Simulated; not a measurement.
## InTe: pressure as volume per atom varies

Results calculated with an electronic-structure code, not measured. Periodic Kohn-Sham DFT of a crystal at fixed atoms; pressure and stress are positive in compression; the energy is the free energy less that of spherical unpolarised free atoms; site moments are those in the method's own spheres, positive along +z.

Cell of the first row (space group Pm-3m, No. 221):
```
CELL_PARAMETERS angstrom
3.53690 0.00000 0.00000
0.00000 3.53690 0.00000
0.00000 0.00000 3.53690
ATOMIC_POSITIONS crystal
In 0.00000 0.00000 0.00000
Te 0.50000 0.50000 0.50000
```

Settings of every row: method frozen-core PAW; functional PBE; relativity scalar; k mesh 10x10x10; filling fermi-dirac; smearing width 0.03 eV; wave cutoff 420 eV; paw set soft_2.

Atom start moment: 0 on all atoms.

Limits: all rows lie far from zero pressure; no spin-orbit coupling on heavy atoms.

```
row  volume per atom (Å³)  pressure (GPa)
  1                22.123               ?
  2                23.052          16.087
  3                23.523          14.068
  4                23.993          12.151
  5                24.934           8.866
```

Question: what pressure should row 1 give?

Worked fit of pressure. Take u = (V_r/V)^(2/3) − 1 with V_r = 23.758 Å³ an atom, which is twice the finite (Eulerian) strain; such expansions in the strain, on which the Birch-Murnaghan equation of state is built, carry the rest volume and the bulk modulus. The shown rows have u = 0.02031, 0.00665, -0.00654, -0.0317. Least squares give pressure = 13.0867 + 142.311 × u + 286.06 × u² GPa; a straight line predicts inner rows, each left out in turn, worse (root mean square 0.13 against 0.045 GPa). The rows lie off it by -0.008, 0.022, -0.017, 0.003 (root mean square 0.015 GPa). The withheld row has u = 0.04868, so the fit gives 13.0867 + 142.311 × (0.04868) + 286.06 × (0.04868)² = 20.692 GPa.

The calculation gave 20.687 GPa. The fit lies 0.005 GPa (0.042 % of the column's range) above it; its largest miss of a shown row is 0.022 GPa. This row lies beyond the range of the fit.

Timing: 5 timed runs behind this (inputs of 2 atoms) took 3.6 to 16 s of wall time each (median 4 s), on one thread (processor not recorded). The program was a development build.
